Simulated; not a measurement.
Bi2Pd (Urvantsevite):

```
Bi Pd
1.0
    -1.68100    1.68100    6.49150
     1.68100   -1.68100    6.49150
     1.68100    1.68100   -6.49150
Bi Pd
2 1
Direct
  0.63700 0.63700 0.00000
  0.36300 0.36300 0.00000
  0.00000 0.00000 0.00000
```

- Program: an electronic-structure code
- Task: relaxation of cell and atoms
- Functional: revPBE
- Dispersion: D3(BJ)
- Potentials or basis: built-in PAW
- Cutoff: 420 eV (not typed: the program's choice for these potentials)
- k mesh: 11 × 11 × 11
- Occupations: fermi-dirac, width 0.05 eV
- Spin: no spin polarisation

At the start: volume 24.46 Å³/atom.

Where does the relaxation end?

It ends after 6 steps and the volume is 23.42 Å³/atom (-4.2 %); space group I4/mmm (No. 139, to 0.05 Å).

Step by step:
| step | energy change (eV) | largest force (eV/Å) | volume (Å³) |
| --- | --- | --- | --- |
| 1 | 0.0000 | 0.1777 | 73.37 |
| 2 | -0.0339 | 0.0777 | 70.93 |
| 3 | -0.0369 | 0.0122 | 70.31 |
| 4 | -0.0370 | 0.0031 | 70.24 |
| 5 | -0.0370 | 0.0002 | 70.26 |
| 6 | -0.0360 | 0.0004 | 70.26 |

Final structure:
```
Bi Pd
1.0
    -1.66897    1.66897    6.30583
     1.66897   -1.66897    6.30583
     1.66897    1.66897   -6.30583
Bi Pd
2 1
Direct
  0.64135 0.64135 0.00000
  0.35865 0.35865 0.00000
  0.00000 0.00000 0.00000
```

Caveat: the plane-wave basis is chosen anew once the cell has moved, so the energies of steps on either side of that aren't comparable; pairwise dispersion overbinds metals, which lowers pressure and volume; the PAW data sets come from PBE, with cores solved anew for the run's functional, which leaves a small shift of forces and pressure.

The revPBE+D3(BJ) cell relaxation behind this (3 atoms in its input) took 37 s of wall time on 2 threads of Intel Xeon Platinum 8488C (Sapphire Rapids), with a peak memory of 0.58 GiB. The command was `dft run input.yaml --threads 2 --pin off --max-ram 5632MiB --backend cpu --events-out ev --progress --plain --runs-dir out`. The host was shared, so the time is rough. The program was a development build.
